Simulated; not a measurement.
Input for the program (plane-wave DFT, PAW):

```yaml
crystal:
  lattice:
    - [3.204758012, 0.0, 0.0]
    - [0.0, 3.204758012, 0.0]
    - [0.0, 0.0, 3.204758012]
  atoms:
    - { symbol: Mg, position: [0.5, 0.5, 0.5] }
    - { symbol: Au, position: [0.0, 0.0, 0.0] }
basis:
  ecutwfc: 500
kpoints:
  mp_grid: { grid: [14, 14, 14] }
hamiltonian:
  xc: r2scan
scf:
  occupations: { method: gaussian, width: 0.1 }
output:
  forces: true
  stress: true
  eigenvalues: true
  write_density: true
  write_potential: true
  elf: true
  volumetric_format: npy
```

Command:
```bash
dft run input.yaml --threads 1 --pin off --max-ram 2560MiB --backend cpu --events-out ev --progress --plain --runs-dir out
```

These are results of DFT r2SCAN, scalar-relativistic, plane waves, PAW, not measurements.

From the run's log, abridged (iterations and final results):

```
SCF iter   1: F=—  HF=-15091.075997 eV  |F-HF|=—  |Δ(HF+E_count)|=         —  Δρ=1.08e-2  dr2=4.27e-2  dr2_τ=1.38e-2  ethr=1.77e-3  ⟨swp⟩=5.0  Hψ=9769  notcnv=0
SCF iter   2: F=—  HF=-15091.096580 eV  |F-HF|=—  |Δ(HF+E_count)|=   2.06e-2  Δρ=4.66e-3  dr2=1.04e-2  dr2_τ=7.13e-4  ethr=1.47e-4  ⟨swp⟩=2.9  Hψ=5238  notcnv=0  defer=51
SCF iter   3: F=—  HF=-15091.095641 eV  |F-HF|=—  |Δ(HF+E_count)|=   9.38e-4  Δρ=1.58e-3  dr2=6.44e-4  dr2_τ=1.38e-4  ethr=3.57e-5  ⟨swp⟩=2.0  Hψ=3044  notcnv=0  defer=51
SCF iter   4: F=—  HF=-15091.095713 eV  |F-HF|=—  |Δ(HF+E_count)|=   7.18e-5  Δρ=4.04e-4  dr2=1.01e-4  dr2_τ=1.48e-5  ethr=2.22e-6  ⟨swp⟩=2.0  Hψ=3963  notcnv=0  defer=51
SCF iter   5: F=—  HF=-15091.095702 eV  |F-HF|=—  |Δ(HF+E_count)|=   1.08e-5  Δρ=1.02e-4  dr2=3.40e-6  dr2_τ=2.20e-7  ethr=3.47e-7  ⟨swp⟩=2.0  Hψ=2973  notcnv=0  defer=51
SCF iter   6: F=—  HF=-15091.095704 eV  |F-HF|=—  |Δ(HF+E_count)|=   2.02e-6  Δρ=1.89e-5  dr2=1.92e-7  dr2_τ=7.35e-9  ethr=1.17e-8  ⟨swp⟩=2.9  Hψ=3878  notcnv=0  defer=51
SCF iter   7: F=-15091.095704 eV  HF=-15091.095704 eV  |F-HF|=1.10e-9  |Δ(HF+E_count)|=   6.92e-8  Δρ=1.81e-6  dr2=1.06e-9  dr2_τ=2.96e-11  ethr=3.45e-10  ⟨swp⟩=10.7  Hψ=15083  notcnv=0
SCF 1 converged in 7 iterations: F = -15091.095704 eV  dr2 = 1.06e-9
SCF converged after 7 iterations
Free energy (F): -15091.095704 eV
Harris-Foulkes:  -15091.095704 eV  (|F-HF|=1.10e-9)
Internal energy: -15091.092524 eV  (E = F + TS)
E sigma→0 (E₀):  -15091.094114 eV
Entropy (-TS):   -0.003180 eV (-1.590 meV/atom)
Fermi energy:    15.269017 eV
--- Per-component energies (eV) ---
  E_band       = -617.809909
  E_kinetic    = 683.191709
  E_local      = -3365.099315  (includes V_loc(G=0)·N_el)
  E_nonlocal   = 168.281034
  E_hartree    = 1319.165121
  E_xc         = -247.550301
  E_vxc        = -350.834434  (∫ρ·V_xc dr)
  E_paw        = -10025.713451  (= ΣΔE_a)
  E_vpaw       = -416.278221  (= ΣTr[D̂ρ^β])
  E_aug_tail   = 0.000732  (compensation charges beyond the density's cutoff)
  E_vtau       = 24.598444  (kinetic-family band-sum trace: ∫τ·v_τ [+ j·A + Jᵃ·Aᵃ] dr)
  E_ewald      = -3623.165522
  E_core_change = -0.202532  (= ΣΔE_core)
  E_smearing   = -0.003180  (= −TS)
--- Forces (eV/Å), atoms counted from 1 ---
  atom   1  Mg     0.00000000     0.00000000     0.00000000
  atom   2  Au     0.00000000     0.00000000     0.00000000
--- Stress (GPa, compression-positive) ---
        6.609636       0.000000       0.000000
        0.000000       6.609636       0.000000
        0.000000       0.000000       6.609636
  P = ⅓ Tr σ = 6.6096 GPa (66.096 kbar)
--- Band table (eV; the first three rows and the last of 120) ---
  k-point 0: bands = ["-93.2983", "-63.4738", "-44.1153", "-44.1153", "-44.1153", "-28.5717", "-28.5717", "-28.5717", "5.2427", "8.7745", "8.7745", "10.8101", "10.8101", "10.8101", "21.1616", "21.1616", "21.1616", "24.8346", "24.8346"]
  k-point 1: bands = ["-93.2983", "-63.4737", "-44.1171", "-44.1151", "-44.1151", "-28.5726", "-28.5716", "-28.5716", "5.3331", "8.7902", "8.8188", "10.7653", "10.7653", "10.8151", "20.3886", "21.2844", "21.2844", "24.7432", "25.3267"]
  k-point 2: bands = ["-93.2982", "-63.4736", "-44.1221", "-44.1147", "-44.1147", "-28.5753", "-28.5715", "-28.5715", "5.5972", "8.8344", "8.9495", "10.6432", "10.6432", "10.8290", "18.8811", "21.6367", "21.6367", "24.4903", "25.9122"]
  k-point 119: bands = ["-93.2958", "-63.4710", "-44.1452", "-44.1452", "-44.1452", "-28.5870", "-28.5870", "-28.5870", "8.6783", "8.6783", "8.6783", "11.6911", "11.6911", "17.2146", "17.2146", "17.2146", "18.2934", "21.2141", "22.0132"]
```

The run converged.

It took 11 s on 1 thread of Arm Neoverse V1, with other jobs on the host, peak memory 0.41 GiB.

Spin–orbit coupling is left out, which can shift energies with elements as heavy as these.